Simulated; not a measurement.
Input and command of a calculation (plane waves; scalar-relativistic PAW potentials unless the input names others):

```yaml
crystal:
  lattice:
    - [2.49095392, 1.2e-07, -0.00099903]
    - [-1.24547686, 2.15722943, 0.00099903]
    - [-1.24630746, 0.71955595, 2.06217081]
  atoms:
    - { symbol: Ta, position: [0.0, 0.0, 0.0] }
    - { symbol: C, position: [0.5, 0.5, 0.5] }
basis:
  ecutwfc: 420
kpoints:
  mp_grid: { grid: [12, 12, 13] }
hamiltonian:
  xc: pbesol
scf:
  occupations: { method: gaussian, width: 0.1 }
  max_iter: 60
output:
  forces: true
  eigenvalues: true
  stress: true
```

```bash
dft run input.yaml --threads 2 --pin off --max-ram 5120MiB --backend cpu --events-out ev --progress --plain --runs-dir out
```

Abridged log:
```
Basis set: ecut = 420 eV, 205 PW (Γ), exchange–correlation on 36×36×36 points (8 copies of the dense FFT grid, shifted against one another)
Bands: 13, of which v1, the nominal top of the filled ones, is band 9 counted from 1 (8 counted from 0)
Symmetry: 4 space group operations
k-points: 511 of 1872
SCF iter   1: F=—  HF=-10042.289672 eV  |F-HF|=—  |Δ(HF+E_count)|=         —  Δρ=4.55e-1  dr2=1.15e1  ethr=1.77e-3  ⟨swp⟩=5.6  Hψ=39668  notcnv=0
SCF iter   2: F=—  HF=-10037.130047 eV  |F-HF|=—  |Δ(HF+E_count)|=    5.16e0  Δρ=1.41e-1  dr2=1.03e0  ethr=1.77e-3  ⟨swp⟩=3.4  Hψ=19873  notcnv=0  defer=227
SCF iter   3: F=—  HF=-10036.955649 eV  |F-HF|=—  |Δ(HF+E_count)|=   1.74e-1  Δρ=5.39e-2  dr2=1.83e-1  ethr=1.77e-3  ⟨swp⟩=3.1  Hψ=16965  notcnv=0  defer=220
SCF iter   4: F=—  HF=-10036.923184 eV  |F-HF|=—  |Δ(HF+E_count)|=   3.25e-2  Δρ=1.26e-2  dr2=4.64e-3  ethr=1.08e-3  ⟨swp⟩=2.2  Hψ=11735  notcnv=0  defer=221
SCF iter   5: F=—  HF=-10036.926451 eV  |F-HF|=—  |Δ(HF+E_count)|=   3.27e-3  Δρ=1.53e-3  dr2=1.58e-4  ethr=2.73e-5  ⟨swp⟩=2.4  Hψ=10225  notcnv=0  defer=220
SCF iter   6: F=—  HF=-10036.926395 eV  |F-HF|=—  |Δ(HF+E_count)|=   5.55e-5  Δρ=2.31e-4  dr2=2.50e-6  ethr=9.28e-7  ⟨swp⟩=2.2  Hψ=8733  notcnv=0  defer=220
SCF iter   7: F=—  HF=-10036.926397 eV  |F-HF|=—  |Δ(HF+E_count)|=   2.16e-6  Δρ=1.99e-5  dr2=2.04e-8  ethr=5.88e-10  ⟨swp⟩=7.2  Hψ=40849  notcnv=0
SCF iter   8: F=-10036.926397 eV  HF=-10036.926397 eV  |F-HF|=8.57e-10  |Δ(HF+E_count)|=   6.55e-9  Δρ=5.43e-6  dr2=1.19e-9  ethr=1.20e-10  ⟨swp⟩=2.0  Hψ=21661  notcnv=0
SCF 1 converged in 8 iterations: F = -10036.926397 eV  dr2 = 1.19e-9
SCF converged after 8 iterations
Free energy (F): -10036.926397 eV
Harris-Foulkes:  -10036.926397 eV  (|F-HF|=8.57e-10)
Internal energy: -10036.923947 eV  (E = F + TS)
E sigma→0 (E₀):  -10036.925172 eV
Entropy (-TS):   -0.002450 eV (-1.225 meV/atom)
Fermi energy:    39.884504 eV
--- Forces (eV/Å), atoms counted from 1 ---
  atom   1  Ta     0.00000000     0.00000000     0.00000000
  atom   2  C      0.00000000     0.00000000     0.00000000
--- Stress (GPa, compression-positive) ---
      921.934452      -1.285216       1.064294
       -1.285216     920.450412      -0.614470
        1.064294      -0.614470     916.675752
  P = ⅓ Tr σ = 919.6869 GPa (9196.869 kbar)
```

Problem. The run was meant for a cell not far from equilibrium. What is wrong with this input?

Solution. The fault is a lattice far too small (lattice vectors times 0.800). Setting it back cures it. The run converged all the same, with an energy at zero smearing 8.8 eV/atom above the reference's, pressure 919.69 GPa, largest force 0.000 eV/Å, no gap on the mesh, so convergence alone doesn't show that an input is right. A reference run of the cell with lattice vectors 3.1137 0.0000 -0.0012; -1.5568 2.6965 0.0012; -1.5579 0.8994 2.5777 Å and the atoms in their places converged, and the end of its own relaxation has pressure 3.94 GPa, largest force 0.000 eV/Å, no gap on the mesh (its cell was held, or driven to that pressure on purpose).

The run took 3.1 s on 2 threads of Arm Neoverse V2, with other jobs on the host, peak memory 0.35 GiB.